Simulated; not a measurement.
# MoSe2: a line through a two-coordinate scan

One table from this session's results is given with a row withheld; the runs are named, their logs left out.

Method: DFT PBE+D3(BJ), scalar-relativistic, plane waves, PAW.

## The structure to begin with

Symmetry: R3m, No. 160, trigonal system. The conventional cell has a = 3.282 Å, b = 3.282 Å, c = 18.990 Å, α = 90.00°, β = 90.00°, γ = 120.00°. Around Mo (site symmetry 3m) lie 6 Se at 2.53 Å. Se (site symmetry 3m) is surrounded by 3 Mo at 2.53 Å.

Coordinates:

```cif
data_structure
_symmetry_space_group_name_H-M 'R3m:H'
_symmetry_Int_Tables_number 160
_cell_length_a 3.2824
_cell_length_b 3.2824
_cell_length_c 18.9904
_cell_angle_alpha 90.000
_cell_angle_beta 90.000
_cell_angle_gamma 120.000
_cell_volume 177.19
loop_
_atom_site_label
_atom_site_type_symbol
_atom_site_symmetry_multiplicity
_atom_site_Wyckoff_symbol
_atom_site_fract_x
_atom_site_fract_y
_atom_site_fract_z
_atom_site_occupancy
Mo1 Mo 3 a 0.00000 0.00000 0.33315 1
Se1 Se 3 a 0.66667 0.33333 0.08786 1
Se2 Se 3 a 0.33333 0.66667 0.24523 1
```

This cell was relaxed beforehand with the same method: volume 19.69 Å³/atom, gap on the mesh 0.85 eV.

## What is varied

The energy is mapped over a normal mode and a strain (zone-centre modes of the cell shown).

First coordinate, amplitude of mode 7 (283 cm⁻¹), largest displacement in the unstrained cell: 7 values from −0.06 Å. Second coordinate, strain +e along z and -e/2 along x and y: 7 values from −7.00 %.

Nothing else is relaxed (the pattern is fixed in fractional coordinates). Energies count from the relaxed high-symmetry cell. Points are written as (first, second).

The modes come from a phonon run on the reference cell, made beforehand.

The patterns, per unit of each coordinate (Å):

```
atom      x1      y1     z1
 Mo1  -0.500   0.866  0.000
 Se2   0.303  -0.525  0.000
 Se3   0.304  -0.527  0.000
```

Set-up of the first run:

File input.yaml:

```yaml
crystal:
  lattice:
    - [1.6986217068, 0.9806996997, 5.8870247164]
    - [-1.6986217068, 0.9806996997, 5.8870247164]
    - [0.0, -1.9613993993, 5.8870247164]
  atoms:
    - { symbol: Mo, position: [0.6668514882, 0.6668514882, 0.6668514882] }
    - { symbol: Se, position: [0.2454751586, 0.2454751586, 0.2454751586] }
    - { symbol: Se, position: [0.4214400199, 0.4214400199, 0.4214400199] }
basis:
  ecutwfc: 420
kpoints:
  mp_grid: { grid: [9, 9, 9] }
hamiltonian:
  xc: pbe
  pseudopotentials: { kind: paw, paw: { folder: soft_1 } }
  dispersion: d3bj
scf:
  occupations: { method: gaussian, width: 0.05 }
output:
  forces: true
  stress: true
  eigenvalues: true
  write_density: true
  write_potential: true
  elf: true
  volumetric_format: npy
```

Run with:

```
$ dft run input.yaml --threads 1 --pin off --max-ram 2048MiB --backend cpu --events-out ev --progress --plain --runs-dir out
```

Among the steps run: The run at (0.00 Å, −7.00 %); Point (0.00 Å, −4.67 %); The run at (0.00 Å, −2.33 %); Point (0.00 Å, 2.33 %); Grid point (0.00 Å, 4.67 %); The run at (0.00 Å, 7.00 %).

One table of the session follows, with a row left open; its other results are not shown here.

| strain +e along z and -e/2 along x and y (%) | energy (meV) | slope (meV per %) | pressure (GPa) | band gap on the k-mesh (eV) | largest force on an atom (eV/Å) |
| --- | --- | --- | --- | --- | --- |
| −7.00 | 203 | −57 | 2.38 | 0.00 | 1.22 |
| −4.67 | ? | ? | ? | ? | ? |
| −2.33 | 22 | −19 | 0.65 | 0.69 | 0.40 |
| 0.00 | 0 | 0 | 0.00 | 0.85 | 0.00 |
| 2.33 | 22 | 19 | −0.48 | 0.99 | 0.37 |
| 4.67 | 88 | 38 | −0.78 | 1.05 | 0.72 |
| 7.00 | 197 | 56 | −0.88 | 0.94 | 1.05 |

**Question.** Estimate the row for strain +e along z and -e/2 along x and y (%) = −4.67.

Worked estimate for «energy (meV)». A straight line through the neighbours (−7.00, 203) and (−2.33, 22) gives 203 + (22 − 203) × (−4.67 − −7.00) / (−2.33 − −7.00) = 113; a parabola fitted to 3 rows on both sides gives 90.

**Answer.** energy (meV): 90; slope (meV per %): −39; pressure (GPa): 1.48; band gap on the k-mesh (eV): 0.30; largest force on an atom (eV/Å): 0.82. In «energy (meV)» the line misses by +23 and the parabola by +0.

Energies count from the relaxed high-symmetry cell. Rows without a step come from runs not printed here or follow by symmetry. Slopes come from the forces (and the stress, where the cell changes), not from differences of energies.

The gap on the mesh reads zero on part of the line; semilocal functionals close small gaps early. The gap on the mesh closes on part of the grid.

Time and hardware: 8 timed runs behind this (inputs of 3 atoms) needed 3.8 s to 6.6 min of wall time each (median 4.1 s), on one thread of AMD EPYC 9R45 (Zen 5). For example: PBE+D3(BJ) single point (6 runs), 3.8 to 5.4 s each; PBE+D3(BJ) cell relaxation, 18 s. Each time covers all that its run computed. The hosts were shared, so the times are rough. The program was a development build.
